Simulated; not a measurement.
Input and command of a calculation (plane waves; scalar-relativistic PAW potentials unless the input names others):

```yaml
crystal:
  lattice:
    - [6.4475017271, -1.9119285157, 0.005318594]
    - [6.4475017271, 1.9119285157, 0.005318594]
    - [-0.0551950943, 0.0, 4.1018479069]
  atoms:
    - { symbol: NBx, position: [0.8536103474, 0.8536103474, 0.9280196259] }
    - { symbol: Nb, position: [0.1463896526, 0.1463896526, 0.0719803741] }
    - { symbol: O, position: [0.8516280234, 0.8516280234, 0.4908932698] }
    - { symbol: O, position: [0.1483719766, 0.1483719766, 0.5091067302] }
    - { symbol: O, position: [0.0, 0.0, 0.0] }
    - { symbol: O, position: [0.6849559933, 0.6849559933, 0.0045194697] }
    - { symbol: O, position: [0.3150440067, 0.3150440067, 0.9954805303] }
basis:
  ecutwfc: 500
kpoints:
  mp_grid: { grid: [6, 6, 6] }
hamiltonian:
  xc: r2scan
scf:
  occupations: { method: gaussian, width: 0.02 }
  max_iter: 75
output:
  forces: true
  eigenvalues: true
  stress: true
relax:
  adjacent_minimum: "off"
  f_tol: 0.008
  max_steps: 40
```

```bash
dft run input.yaml --threads 2 --pin off --max-ram 5120MiB --backend cpu --events-out ev --progress --plain --runs-dir out
```

Problem. What is wrong with this input?

Solution. The program refuses it, because of an unknown element (crystal.atoms[0].symbol: "Nb" → "NBx"). With the sound run's settings it is accepted.

Abridged log:
```
Error: YAML parse error: error: line 7 column 17: `NBx` is not an element symbol (H … Og, case-exact)
 --> <input>:7:17
  |
5 |     - [-0.0551950943, 0.0, 4.1018479069]
6 |   atoms:
7 |     - { symbol: NBx, position: [0.8536103474, 0.8536103474, 0.9280196259] }
  |                 ^ `NBx` is not an element symbol (H … Og, case-exact)
8 |     - { symbol: Nb, position: [0.1463896526, 0.1463896526, 0.0719803741] }
9 |     - { symbol: O, position: [0.8516280234, 0.8516280234, 0.4908932698] }
  |
```